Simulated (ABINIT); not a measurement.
A run of ABINIT 10.8.3 (patched build) is set up as follows.

File run.abi:

```
# Datasets: ground state, then fixed potential
ndtset 2

# Pseudopotentials
pp_dirpath "./"
pseudos "Ru.GGA_PBE-JTH.xml, Nb.GGA_PBE-JTH.xml"

# Structure
acell 2.8467715676 2.8467715676 4.2371117851 Angstrom
rprim
     0.8180962879    -0.5750812670     0.0000000000
     0.8180962879     0.5750812670     0.0000000000
    -0.0034189726     0.0000000000     0.9999941553
ntypat 2
znucl 44 41
natom 2
typat 1 2
xred
     0.5000000000     0.5000000000     0.5000000000
     0.0000000000     0.0000000000     0.0000000000
chkprim 0
chksymtnons 0
tolsym 1.0e-6

# Plane-wave basis
ecut 16.0
pawecutdg 32.0
pawxcdev 0

# Exchange and correlation
ixc -116133

# Bands and occupations
occopt 3
tsmear 0.05 eV

# SCF cycle
nstep 100

# Output
iomode 3
prtwf 0
prteig 0
prtebands 0
prtden1 1

# Dataset 1
kptopt1 1
ngkpt1 10 10 6
nshiftk1 1
shiftk1 0.0 0.0 0.0
nband1 19
tolvrs1 1.0e-9

# Dataset 2: bands along G-Y-L-I
iscf2 -2
getden2 1
nband2 25
nbdbuf2 4
tolwfr2 1.0e-11
kptopt2 -3
ndivsm2 8
prteig2 1
kptbounds2
     0.0000000000     0.0000000000     0.0000000000
     0.4998621790     0.4998621790    -0.9266614153
     0.5000000000     0.5000000000    -0.5000000000
     0.6269279828     0.3730720172    -0.5000000000
```

Potentials or basis: JTH PAW PBE v2.0.

Launch:

```bash
$ abinit run.abi > log 2>&1
```

Question: What does it give for the band gap on the k mesh?

Answer: None (metal or under the smearing width).

Question: Predict the pressure.

Answer: -10.3 GPa.

Stress tensor (GPa, compression positive):
```
-10.55   0.00   0.21
  0.00  -9.89   0.00
  0.21   0.00 -10.48
```

Caveat: the PAW data sets were made with another functional, which shifts forces and pressure a little.

The PBEsol band structure behind this (2 atoms in its input) took 73 s of wall time on one thread of Arm Neoverse V2. The host was shared, so the time is rough.
